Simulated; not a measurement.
**LaGaO3 (R-3c): response to moved atoms and strain**

Aim: move atoms of LaGaO3 (R-3c) or strain its cell, and read the forces, the stress and the rise in energy.

Computed with an electronic-structure code (DFT r²SCAN, scalar-relativistic, plane waves, PAW, unless a step's input says otherwise).

1 further run of the same task is left out (it didn't finish).

### Step 1. Starting point

Symmetry: R-3c, No. 167, trigonal system. Conventional cell: a = 5.531 Å, b = 5.531 Å, c = 13.352 Å, α = 90.00°, β = 90.00°, γ = 120.00°. La (site symmetry 32) is surrounded by 9 O at 2.43 to 2.76 Å. Ga (site symmetry -3) has 6 O at 1.97 Å as nearest neighbours. Around O (site symmetry 2) lie 2 Ga at 1.97 Å and 3 La at 2.43 to 2.76 Å.

Coordinates:

```xyz
10
Lattice="2.7653 1.5966 4.4506 -2.7653 1.5966 4.4506 0.0000 -3.1931 4.4506" Properties=species:S:1:pos:R:3 pbc="T T T"
La    0.0000    0.0000    3.3380
La    0.0000    0.0000   10.0140
Ga    0.0000    0.0000    0.0000
Ga    0.0000    0.0000    6.6760
O     0.3363    1.5966    7.7886
O    -1.5508   -0.5070    7.7886
O     1.2145   -1.0895    7.7886
O    -0.3363   -1.5966    5.5633
O     1.5508    0.5070    5.5633
O    -1.2145    1.0895    5.5633
```

This cell comes from an earlier session at r²SCAN: 11.790 Å³/atom at -0.02 GPa, on a 4×4×4 mesh.

The changes: atom 8 (O) moved 0.12 Å along x; strain e3 = +0.03, atoms carried along; all atoms moved at random (σ = 0.06 Å), cell strained at random (1 %).

### Step 2. Atom 8 (O) moved 0.12 Å along x

input.yaml reads:

```yaml
crystal:
  lattice:
    - [2.7653372712, 1.596568218, 4.4506469693]
    - [-2.7653372712, 1.596568218, 4.4506469693]
    - [0.0, -3.1931364359, 4.4506469693]
  atoms:
    - { symbol: La, position: [0.25, 0.25, 0.25] }
    - { symbol: La, position: [0.75, 0.75, 0.75] }
    - { symbol: Ga, position: [0.0, 0.0, 0.0] }
    - { symbol: Ga, position: [0.5, 0.5, 0.5] }
    - { symbol: O, position: [0.8108087794, 0.6891912206, 0.25] }
    - { symbol: O, position: [0.25, 0.8108087794, 0.6891912206] }
    - { symbol: O, position: [0.6891912206, 0.25, 0.8108087794] }
    - { symbol: O, position: [0.2108883932, 0.2891116068, 0.75] }
    - { symbol: O, position: [0.75, 0.1891912206, 0.3108087794] }
    - { symbol: O, position: [0.3108087794, 0.75, 0.1891912206] }
basis:
  ecutwfc: 500
  ecutrho_ratio: 4
kpoints:
  mp_grid: { grid: [4, 4, 4] }
hamiltonian:
  xc: r2scan
scf:
  occupations: { method: gaussian, width: 0.05 }
output:
  forces: true
  stress: true
  eigenvalues: true
  write_density: true
  write_potential: true
  elf: true
  volumetric_format: npy
```

Launch:

```bash
$ dft run input.yaml --threads 4 --pin off --max-ram 8192MiB --backend cpu --events-out ev --progress --plain --runs-dir out
```

What it wrote:

```text
Warning: RAYON_NUM_THREADS=4 ignored (pool sized by the plan → 4); use --threads N
Engine: dft, x86_64-unknown-linux-gnu
Pseudopotentials: kind: paw
Pseudopotential: La, paw, valence charge 11, recommended cutoff 500 eV (meta_gga), La.paw
Pseudopotential: Ga, paw, valence charge 13, recommended cutoff 500 eV (meta_gga), Ga.paw
Pseudopotential: O, paw, valence charge 6, recommended cutoff 500 eV (meta_gga), O.paw
Functional definition: r2SCAN
  parameter k0 = 0.174
  parameter k1 = 0.065
  parameter a1 = 4.9479
  exchange = r2scan_x(k0 = k0, k1 = k1, a1 = a1)
  correlation = r2scan_c
Crystal: 10 atoms, lattice volume = 117.899 Å³
Basis set: ecut = 500 eV, 2993 PW (Γ), exchange–correlation on 160×160×160 points (64 copies of the dense FFT grid, shifted against one another)
Bands: 52, of which v1, the nominal top of the filled ones, is band 42 counted from 1 (41 counted from 0)
Symmetry: 2 space group operations
Space group: C2 (ITA 5), of the structure as read, at distance tolerance 4.9e-5 Å
k-points: 24 of 64 (time reversal used)
Non-local potential: La, projectors of the file, l = 0: 3, l = 1: 2, l = 2: 2, l = 3: 3
Non-local potential: Ga, projectors of the file, l = 0: 2, l = 1: 2, l = 2: 3, l = 3: 1
Non-local potential: O, projectors of the file, l = 0: 2, l = 1: 2, l = 2: 1
PAW form: soft (Blöchl's): semilocal exchange-correlation on the pseudo side does not see the compensation charge
PAW frozen core: La, regenerated for the run's functional (the file was generated under x = pbe(κ = 0.804, μ = 0.2195149727645171), c = pbe(β = 0.06672455060314922))
PAW frozen core: Ga, regenerated for the run's functional (the file was generated under x = pbe(κ = 0.804, μ = 0.2195149727645171), c = pbe(β = 0.06672455060314922))
PAW frozen core: O, regenerated for the run's functional (the file was generated under x = pbe(κ = 0.804, μ = 0.2195149727645171), c = pbe(β = 0.06672455060314922))
PAW one-centre angular grid: La, 974 points (default); XC on 160 Gauss nodes
PAW one-centre angular grid: Ga, 590 points (default); XC on 160 Gauss nodes
PAW one-centre angular grid: O, 302 points (default); XC on 160 Gauss nodes
Initial density: superposition of atomic densities (neutral atoms: chi_scale 0, normalization atom), corrected by the library's trained network
Initial wavefunctions: pseudopotential atomic-orbital guess
Functional: x = r2scan, c = r2scan; τ floored in thin density (d = 2e-4 eV/Å³)
SCF iter   1: F=—  HF=-23535.133533 eV  |F-HF|=—  |Δ(HF+E_count)|=         —  Δρ=1.37e-2  dr2=2.25e-1  dr2_τ=4.04e-1  ethr=1.77e-3  ⟨swp⟩=4.6  Hψ=4798  notcnv=0
preconditioner: auto → Resta (q_TF=auto, 2.578 Å⁻¹)  ε∞=4.9  [insulator: Δε(μ)=4.403 eV  Ē_g=15.862 eV  σ=0.050 eV  W_gap=1.00  n_scr=26 (ndim 8)  ℏωp=31.3 eV  f_vac=0.000  D(μ)=0.00/eV (n_scr^D=0)  ε∞_Penn≈4.9]
SCF iter   2: F=—  HF=-23535.390401 eV  |F-HF|=—  |Δ(HF+E_count)|=   2.57e-1  Δρ=6.48e-3  dr2=3.85e-2  dr2_τ=3.38e-3  ethr=2.68e-4  ⟨swp⟩=3.6  Hψ=2860  notcnv=0  defer=50
SCF iter   3: F=—  HF=-23535.384356 eV  |F-HF|=—  |Δ(HF+E_count)|=   6.04e-3  Δρ=2.74e-3  dr2=3.40e-3  dr2_τ=3.37e-4  ethr=4.59e-5  ⟨swp⟩=3.9  Hψ=2466  notcnv=0  defer=50
SCF iter   4: F=—  HF=-23535.383934 eV  |F-HF|=—  |Δ(HF+E_count)|=   4.22e-4  Δρ=6.14e-4  dr2=4.83e-4  dr2_τ=7.42e-5  ethr=4.04e-6  ⟨swp⟩=2.2  Hψ=2232  notcnv=0  defer=51
SCF iter   5: F=—  HF=-23535.383782 eV  |F-HF|=—  |Δ(HF+E_count)|=   1.52e-4  Δρ=2.23e-4  dr2=2.89e-5  dr2_τ=4.03e-6  ethr=5.75e-7  ⟨swp⟩=2.0  Hψ=2161  notcnv=0  defer=51
SCF iter   6: F=—  HF=-23535.383805 eV  |F-HF|=—  |Δ(HF+E_count)|=   2.28e-5  Δρ=3.39e-5  dr2=6.18e-7  dr2_τ=9.13e-8  ethr=3.44e-8  ⟨swp⟩=2.0  Hψ=2199  notcnv=0  defer=51
SCF iter   7: F=-23535.383806 eV  HF=-23535.383806 eV  |F-HF|=2.35e-9  |Δ(HF+E_count)|=   7.05e-7  Δρ=6.10e-6  dr2=3.41e-8  dr2_τ=2.41e-9  ethr=1.19e-10  ⟨swp⟩=17.8  Hψ=10376  notcnv=0
SCF 1 converged in 7 iterations: F = -23535.383806 eV  dr2 = 3.41e-8
  Residual-converged pass: ⟨swp⟩=1.0  Hψ=1344  notcnv=0  max |occ|·‖R‖ = 7.0e-9 eV (tolerance 1.0e-8 eV)  dr2=3.41e-8  dr2_τ=2.41e-9  dr2_onsite=6.05e-9  max |Δocc| = 0.0e0
SCF converged after 7 iterations
Free energy (F): -23535.383806 eV
Harris-Foulkes:  -23535.383806 eV  (|F-HF|=2.35e-9)
Internal energy: -23535.383806 eV  (E = F + TS)
E sigma→0 (E₀):  -23535.383806 eV
Fermi energy:    13.188078 eV
--- Per-component energies (eV) ---
  E_band       = 80.040578
  E_kinetic    = 1681.571483
  E_local      = -5940.694128  (includes V_loc(G=0)·N_el)
  E_nonlocal   = 1348.446621
  E_hartree    = 2622.574484
  E_xc         = -832.381378
  E_vxc        = -1076.795028  (∫ρ·V_xc dr)
  E_paw        = -15867.888491  (= ΣΔE_a)
  E_vpaw       = -1239.858092  (= ΣTr[D̂ρ^β])
  E_aug_tail   = 0.006016  (compensation charges beyond the density's cutoff)
  E_vtau       = 62.218493  (kinetic-family band-sum trace: ∫τ·v_τ [+ j·A + Jᵃ·Aᵃ] dr)
  E_ewald      = -6545.657651
  E_core_change = -1.360760  (= ΣΔE_core)
  E_smearing   = -0.000000  (= −TS)
  E_closure    = -0.000000  (closes the sum)
  Σ components = -23535.383806   (vs F -23535.383806, Δ=0.00e0)
--- Forces (eV/Å), atoms counted from 1 ---
  atom   1  La     0.10808873     0.00000000     0.00000000
  atom   2  La     0.00316489     0.00000000     0.00000000
  atom   3  Ga     0.04237425    -0.01302767     0.01086099
  atom   4  Ga     0.04237425     0.01302767    -0.01086099
  atom   5  O      0.01355811     0.00000000     0.00000000
  atom   6  O      0.12913102    -0.08324654    -0.26135750
  atom   7  O      0.12913102     0.08324654     0.26135750
  atom   8  O     -0.80021777     0.00000000     0.00000000
  atom   9  O      0.16621038     0.17129087    -0.00487573
  atom  10  O      0.16621038    -0.17129087     0.00487573
  max |Σ_I F_I| component: 2.53e-5 eV/Å
--- Stress (GPa, compression-positive) ---
       -0.773711       0.000000       0.000000
        0.000000       0.003789       0.128898
        0.000000       0.128898       0.094518
  P = ⅓ Tr σ = -0.2251 GPa (-2.251 kbar)
--- Band table (eV; the first three rows and the last of 24) ---
  k-point 0: bands = ["-20.1569", "-19.9247", "-7.7521", "-6.8268", "-6.8264", "-6.7916", "-6.6775", "-6.5001", "-3.8259", "-3.5846", "-3.5264", "-3.2626", "-3.1032", "-3.0804", "-2.1339", "-2.1257", "-1.7765", "-1.7600", "-1.7563", "-1.7413", "-1.7300", "-1.7265", "-0.8889", "-0.8838", "3.0469", "6.6636", "6.6760", "6.8464", "9.0477", "9.0574", "9.1152", "9.4004", "9.7159", "9.7244", "10.0557", "10.3199", "10.3418", "10.6483", "10.6857", "10.7574", "10.7852", "10.8515", "15.4185", "15.7344", "15.8325", "16.2029", "16.2074", "16.2410", "16.3031", "16.3229", "16.5169", "16.5298"]
  k-point 1: bands = ["-20.1316", "-19.9431", "-7.8430", "-7.2265", "-6.8753", "-6.7541", "-6.6525", "-6.5472", "-3.6518", "-3.4873", "-3.1883", "-3.1495", "-3.0047", "-2.8558", "-1.9884", "-1.9816", "-1.7778", "-1.7696", "-1.7586", "-1.7521", "-1.7452", "-1.7262", "-1.0821", "-1.0676", "3.5677", "5.8762", "7.0578", "7.2381", "8.3870", "8.8099", "8.8757", "9.0564", "9.2112", "9.6419", "9.7849", "9.9029", "10.0935", "10.4156", "10.5339", "10.6491", "10.7451", "10.8172", "15.9610", "16.0076", "16.1073", "16.1699", "16.2241", "16.2520", "16.3016", "16.3651", "16.4297", "16.4660"]
  k-point 2: bands = ["-20.0995", "-19.9684", "-7.7447", "-7.7240", "-6.9160", "-6.7827", "-6.6176", "-6.5826", "-3.4900", "-3.4002", "-3.1153", "-3.0291", "-2.6602", "-2.5686", "-1.8015", "-1.8015", "-1.7758", "-1.7729", "-1.7688", "-1.7629", "-1.5941", "-1.5792", "-1.4968", "-1.4871", "4.6614", "4.6822", "7.8987", "7.9789", "8.0447", "8.1058", "8.5311", "8.5440", "8.8335", "8.9325", "9.2554", "9.2654", "10.1174", "10.2170", "10.5358", "10.5777", "10.7887", "10.8533", "16.0870", "16.1236", "16.1614", "16.1777", "16.2330", "16.2853", "16.2969", "16.3634", "16.3796", "16.4642"]
  k-point 23: bands = ["-20.0991", "-19.9681", "-7.5533", "-7.5513", "-6.9262", "-6.9116", "-6.8912", "-6.7282", "-3.2611", "-3.1779", "-3.0899", "-3.0738", "-2.8495", "-2.7144", "-1.8107", "-1.8101", "-1.7726", "-1.7715", "-1.7654", "-1.7566", "-1.5344", "-1.5210", "-1.5157", "-1.5055", "4.7868", "4.8265", "8.1661", "8.2190", "8.2471", "8.3258", "8.3741", "8.4264", "9.0636", "9.0749", "9.1329", "9.1887", "9.8609", "9.9669", "10.3242", "10.3475", "10.4303", "10.4789", "16.1567", "16.1685", "16.1742", "16.2554", "16.2883", "16.3105", "16.3409", "16.3711", "16.3759", "16.4509"]
```

Run time: 5.3 s. Hardware: 4 threads of Intel Xeon 6975P-C (Granite Rapids), shared host; peak memory 0.83 GiB.

Read off: volume 11.790 Å³/atom, pressure -0.23 GPa, gap on the mesh 4.46 eV.

Forces on the atoms, as numbers:

```tsv
atom	x (eV/Å)	y (eV/Å)	z (eV/Å)
La1	0.108	0.000	0.000
Ga3	0.042	-0.013	0.011
Ga4	0.042	0.013	-0.011
O6	0.129	-0.083	-0.261
O7	0.129	0.083	0.261
O8	-0.800	0.000	0.000
O9	0.166	0.171	-0.005
O10	0.166	-0.171	0.005
```

Axes a, b and c in the maps are those of this run's conventional cell (a, b, c = 9.457, 5.531, 5.478 Å).

Density in a lattice plane of the grid's cell (edges 9.46 and 5.48 Å, at 0.000 of the third edge), which holds La and Ga.

Ten even steps from ' ' (0.05 e/Å³) to '@' (53.41 e/Å³):
```
..                                            ..
                                                
                                    ..          
                                                
                        ....                    
                      ..@@..                    
                      ....                      
                                                
            ..                                  
                                                
....                                            
@@..                                          ..
```
Columns run along the first of these edges and rows up along the second, over one cell in 24 and 12 even steps from the bottom left corner. Atoms in the plane (fractional): La at (0.75, 0.25), La at (0.25, 0.75), Ga at (0.00, 0.00), Ga at (0.50, 0.50).

ELF in the same plane.

Ten even steps from '0' (0.01) to '9' (0.86):
```
011005999920010001688210
110079549910111038989311
100593039500110188588101
101994597001111398983011
002999950011001288610001
001464112110401131146410
010001687210011005999920
111028999211110079549910
110179797101100593039500
111299982011101994597001
001278610001002999950011
401121146410001464113110
```
Columns run along the first of these edges and rows up along the second, over one cell in 24 and 12 even steps from the bottom left corner. Atoms in the plane (fractional): La at (0.75, 0.25), La at (0.25, 0.75), Ga at (0.00, 0.00), Ga at (0.50, 0.50).

Both are smooth fields of the valence electrons: close to the nuclei they are not physical.

Outside the cores ELF peaks at 0.84 in the shell around O, 0.6 Å from O.

(Part 1 of 2 ends here.)
